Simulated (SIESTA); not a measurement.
# TiAs under changes of volume

One of the cells (17.663 Å³/atom); the others are scaled copies at fixed shape and fractional positions:

```
As Ti
1.0
     3.68019    0.00000    0.00000
    -1.84009    3.18714    0.00000
     0.00000    0.00000    6.02367
As Ti
2 2
Direct
  0.33333 0.66667 0.25000
  0.66667 0.33333 0.75000
  0.00000 0.00000 0.00000
  0.00000 0.00000 0.50000
```

The cell is a database's computed one.

* Program: SIESTA 5.4.2
* Functional: PBEsol
* Potentials or basis: PseudoDojo 0.4 standard (PBEsol files)
* Basis: DZP (energy shift 0.003 Ry; two zetas on semicore shells)
* Grid cutoff: 800 Ry
* Energy shift: 0.003 Ry
* k mesh: 8 × 8 × 5
* Occupations: fermi-dirac, width 0.05 eV
* Spin: no spin polarisation

| volume (Å³/atom) | energy over the lowest point (meV/atom) | pressure (GPa) |
| --- | --- | --- |
| 16.603 | ? | ? |
| 16.957 | 4.69 | 3.6 |
| 17.310 | 0.00 | 0.8 |
| 17.663 | 1.51 | -1.8 |
| 18.017 | 8.10 | -4.0 |
| 18.370 | 19.39 | -6.1 |
| 18.723 | 35.01 | -8.0 |

What does the run at 16.603 Å³/atom give?

Energy over the lowest point 16.06 meV/atom; pressure 6.7 GPa.

Worked out: A Birch-Murnaghan fit of order 3 (a polynomial in V^(-2/3)) to the other rows has its minimum at 17.40 Å³/atom with B0 = V·E''(V) = 129 GPa and B' = 4.7 at fixed shape and positions, which overstates the stiffness. It gives 15.96 meV/atom at 16.603 Å³/atom, against the run's 16.06, and -dE/dV = 6.8 GPa, against 6.7.

Energies are extrapolated to zero smearing.

Caveats: the basis of atomic orbitals isn't converged, which shifts pressures, moduli and gaps.

Time and hardware: 7 timed runs behind this (PBEsol single point; inputs of 4 atoms) needed 90 s to 2 min of wall time each (median 1.8 min), on one thread of Arm Neoverse V2. Launch command of the longest: `siesta < TiAs.fdf > TiAs.out 2>&1`. The hosts were shared with other jobs.
